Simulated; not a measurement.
**Energy ranking of Y₃Rh structures**

The calculation used an electronic-structure code, DFT PBE, scalar-relativistic, plane waves, PAW. Settings: cutoff 420 eV, Γ-centred meshes spaced at most about 0.3 Å⁻¹, and about 0.25 Å⁻¹ or finer for metals (2π included), Gaussian smearing. No spin polarisation.

Formation energies are uncorrected and refer to the elements' standard structures at the same level.

All energies are static (0 K, no zero-point motion). The comparison covers the computed candidates alone. The k mesh leaves some 4 meV/atom of noise in the energy of each metallic cell.

Invented guesses and database cells were relaxed alike, and ends that match in structure were merged. ΔE counts from the first row. Coordination counts all near atoms (those within 1.25 times the shortest distance at each site; a plus sign parts nearer from farther groups; a slash parts the counts of unlike sites). The ends were matched against large subsets of the Crystallography Open Database and the Materials Project, so a missing match doesn't prove that a structure is unreported.

```
#                   reached from               type and space group  atoms  Å³/atom       coordination  ΔE (meV/atom)  gap on mesh (eV)       in databases
1       a Materials Project cell                      Pnma (No. 62)     16     27.2    Y 2/2+4, Rh 6+2              0              0.00  Materials Project
2          Na3As type (P6_3/mmc)                 P6_3/mmc (No. 194)      8     26.7  Y 1+3/3+6, Rh 2+3            199              0.00           no match
3  Ni3Sn (D0_19) type (P6_3/mmc)  Ni3Sn (D0_19), P6_3/mmc (No. 194)      8     25.5       Y 10, Rh 6+6            307              0.00           no match
4            Ti3Cu type (P4/mmm)                   P4/mmm (No. 123)      4     25.2      Y 8+4, Rh 8+4            375              0.00           no match
5      Cu3Au (L1_2) type (Pm-3m)      Cu3Au (L1_2), Pm-3m (No. 221)      4     25.3        Y 12, Rh 12            391              0.00           no match
6               A15 type (Pm-3n)               A15, Pm-3n (No. 223)      8     25.2      Y 2+12, Rh 12            452              0.00           no match
7  anti-BiF3 (D0_3) type (Fm-3m)       BiF3 (D0_3), Fm-3m (No. 225)      4     24.8      Y 8+6, Rh 8+6            452              0.00           no match
```

The lowest: Space group Pnma (No. 62), orthorhombic, a = 7.185 Å, b = 9.532 Å, c = 6.352 Å. Around Y on a site of symmetry m lie 2 Rh at 2.77–2.85 Å, 12 Y at 3.57–3.96 Å and 1 Rh at 3.88 Å; Y on a site of symmetry 1 is surrounded by 2 Rh at 2.86–2.89 Å, 1 Rh at 3.35 Å, 10 Y at 3.54–3.72 Å and 1 Y at 3.96 Å; Rh has 6 Y at 2.77–2.89 Å and 2 Y at 3.35 Å. Its energy over the elements is −0.51 eV/atom. Whether it is stable depends on the other phases of the system, which aren't compared here. Materials Project cells can be hypothetical, and an observed structure of this formula, if there is one, may be missing.

```xyz
16
Lattice="7.1846 0.0000 0.0000 0.0000 9.5324 0.0000 0.0000 0.0000 6.3520" Properties=species:S:1:pos:R:3 pbc="T T T"
Y     0.2635    2.3831    4.0553
Y     6.9211    7.1493    2.2967
Y     3.3288    7.1493    0.8793
Y     3.8558    2.3831    5.4727
Y     1.2682    0.6153    1.1002
Y     5.9164    8.9171    5.2518
Y     2.3241    8.9171    4.2763
Y     5.9164    5.3815    5.2518
Y     4.8605    0.6153    2.0758
Y     1.2682    4.1509    1.1002
Y     4.8605    4.1509    2.0758
Y     2.3241    5.3815    4.2763
Rh    2.7530    2.3831    2.8409
Rh    4.4316    7.1493    3.5111
Rh    0.8393    7.1493    6.0169
Rh    6.3453    2.3831    0.3351
```

The second: Space group P6_3/mmc (No. 194), hexagonal, a = 5.323 Å, c = 8.721 Å. Around Y on a site of symmetry -6m2 lie 3 Rh at 3.07 Å, 6 Y at 3.52 Å and 6 Y at 4.05 Å; Y on a site of symmetry 3m is surrounded by 1 Rh at 2.64 Å, 3 Y at 3.21 Å, 4 Y at 3.44–3.52 Å, 3 Rh at 3.52 Å and 3 Y at 4.05 Å; around Rh lie 2 Y at 2.64 Å, 3 Y at 3.07 Å and 6 Y at 3.52 Å. Counting all near atoms, the first has Y 2/2+4, Rh 6+2 and the second has Y 1+3/3+6, Rh 2+3. Cells relaxed within their symmetry can be saddle points.

```xyz
8
Lattice="5.3226 0.0000 0.0000 -2.6613 4.6095 0.0000 0.0000 0.0000 8.7207" Properties=species:S:1:pos:R:3 pbc="T T T"
Y     0.0000    0.0000    2.1802
Y     0.0000    0.0000    6.5405
Y     0.0000    3.0730    4.8211
Y     2.6613    1.5365    0.4608
Y     0.0000    3.0730    8.2599
Y     2.6613    1.5365    3.8995
Rh    0.0000    3.0730    2.1802
Rh    2.6613    1.5365    6.5405
```

Some types were kept out of the candidates beforehand, so the set may lack a known form.
